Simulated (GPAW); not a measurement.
Crystal: ZrO2.

```
Zr O
1.0
     0.00000    2.54507    2.54507
     2.54507    0.00000    2.54507
     2.54507    2.54507    0.00000
Zr O
1 2
Direct
  0.00000 0.00000 0.00000
  0.75000 0.75000 0.75000
  0.25000 0.25000 0.25000
```

Measurements of this composition are mostly on another form, of space group No. 14.

* Program: GPAW 26.7.0
* Task: single point
* Functional: PBE
* Potentials or basis: GPAW PAW data sets (gpaw-data 1.2.1)
* Cutoff: 800 eV
* Basis: pw
* k mesh: 9 × 9 × 9
* Occupations: fermi-dirac, width 0.05 eV
* Spin: no spin polarisation

On this cell: pressure 1.7 GPa; largest force zero by symmetry; band gap on the k mesh 3.41 eV, indirect (least direct gap 3.89 eV).

The same run follows on a disturbed copy (atoms moved at random, drawn with an rms of 0.05 Å):

```
Zr O
1.0
     0.00000    2.54507    2.54507
     2.54507    0.00000    2.54507
     2.54507    2.54507    0.00000
Zr O
1 2
Cartesian
  0.0372 0.0170 -0.0401
  3.7909 3.7916 3.8455
  1.2580 1.2413 1.3113
```

Question: What changes?

Answer: The energy moves by +9.1 meV/atom; pressure 2.8 GPa; largest force 0.525 eV/Å; band gap on the k mesh 3.48 eV, indirect (least direct gap 3.93 eV).

Forces on the atoms (eV/Å):
```
Zr  -0.277 -0.238  0.378
O    0.318  0.153 -0.140
O   -0.041  0.085 -0.237
```

Stress tensor (GPa, compression positive):
```
 2.84  0.06 -0.46
 0.06  2.84 -0.88
-0.46 -0.88  2.81
```

Caveats: an odd mesh through Γ misses points on the zone boundary, where band edges often lie.

Timing: of two timed runs behind this (PBE single point; inputs of 3 atoms), the shorter took 25 s of wall time and the longer 4 min, on one thread of Arm Neoverse V2. The hosts were shared, so the times are rough.
